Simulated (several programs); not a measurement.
# Many methods on one cell: KO3I (R3m)

KO3I (started from an entry of an open crystallographic database), relaxed with r2SCAN in the unnamed code, was computed with several methods. The symmetry is R3m (No. 160, trigonal); a = 6.239 Å, c = 7.950 Å in the conventional setting, 17.87 Å³ an atom. K is surrounded by 9 O at 2.94–3.17 Å; I is surrounded by 3 O at 1.82 Å; O is surrounded by 1 I at 1.82 Å and 3 K at 2.94–3.17 Å. Spin-unpolarised throughout; all numbers are computed.

```
K I O
1.0
     3.11966    1.80113    2.65007
    -3.11966    1.80113    2.65007
     0.00000   -3.60227    2.65007
K I O
1 1 3
Direct
  0.00236 0.00236 0.00236
  0.50663 0.50663 0.50663
  0.54703 0.10185 0.54703
  0.54703 0.54703 0.10185
  0.10185 0.54703 0.54703
```

Gaps and times are for a single point on this cell; volume and bulk modulus come from each method's own relaxation or energy curve at fixed shape, which is too stiff where a cell has free coordinates or axes. Times are rough, from shared hosts (AMD EPYC 7R13 Processor; Arm Neoverse V2; NVIDIA H100 80GB HBM3), and each method has its own mesh and cell size. A double dagger marks a value from a curve with shape and coordinates held. The energy curve of GFN1-xTB (tblite) is jagged, so its SCF state, and with it the gap, is in doubt. A star marks a curve whose lowest point is an end point. PM6 (MOPAC), PM7 (MOPAC), GFN1-xTB (tblite), GFN2-xTB (tblite) treat a cluster of cells at its zone centre, which samples few k points: where these miss a band edge, the gap comes out too large for that reason alone. Gaps from k meshes are read at a limited set of points (mesh, symmetry points, PBE's band edges), so each method's own least gap may be somewhat smaller. xTB and the PM methods were fitted mostly to molecules, and can miss a solid's gap by electronvolts. Minimal bases can be far off for gaps. Times of the plane-wave rungs are withheld (a dash), since they come from other jobs, hosts and meshes; the meshes of hybrids and Hartree-Fock don't converge their gaps to the digits shown. GLLB-SC's gap includes the derivative discontinuity. d marks a direct gap, i an indirect one (no mark: not told apart), a dash a value that wasn't computed or didn't pass its checks.

```tsv
method	kind	gap (eV)	own volume (Å³/atom)	bulk modulus (GPa)	atoms computed	processor time
PBEsol	semilocal	–	17.20	–	5	–
light PBE (260 eV, its own mesh)	light plane-wave	2.57 d	–	–	5	1.1 s
GFN1-xTB (tblite)	tight binding	4.17	–	–	cluster	–
PM6 (MOPAC)	semi-empirical	6.80	–	–	cluster	–
PM7 (MOPAC)	semi-empirical	9.64	–	–	cluster	–
GFN2-xTB (tblite)	tight binding	3.17	16.71‡	104‡	cluster	–
LDA	semilocal	2.53 d	15.89	–	5	–
PBE	semilocal	2.60 d	19.04	78‡	5	–
PBE/SZV (CP2K)	small basis	2.07 d	–	–	5	–
PBE+SOC	semilocal	2.37 d	–	–	5	–
PBE/DZVP (CP2K)	small basis	2.49 d	19.93*‡	–	5	–
r2SCAN	semilocal	2.93 d	17.87	93‡	5	–
r2SCANh	hybrid	3.58 d	–	–	5	–
GLLB-SC (GPAW)	model potential	4.00	–	–	5	–
PBE0	hybrid	4.35 d	–	–	5	–
HSE06	hybrid	3.64 d	–	–	5	–
DDH-PBE0	hybrid	4.55 d	–	–	5	–
```

Against HSE06 (3.64 eV) the nearest gap at the points sampled is that of r2SCANh (-0.06 eV) and the farthest that of PM7 (MOPAC) (+6.00 eV). HSE06 is only a yardstick of convenience, and nearness to it can be luck.

Volumes against r2SCAN's: PBEsol -3.7 %, LDA -11.1 %, PBE +6.6 %.

Only the rows marked +SOC include spin-orbit coupling.
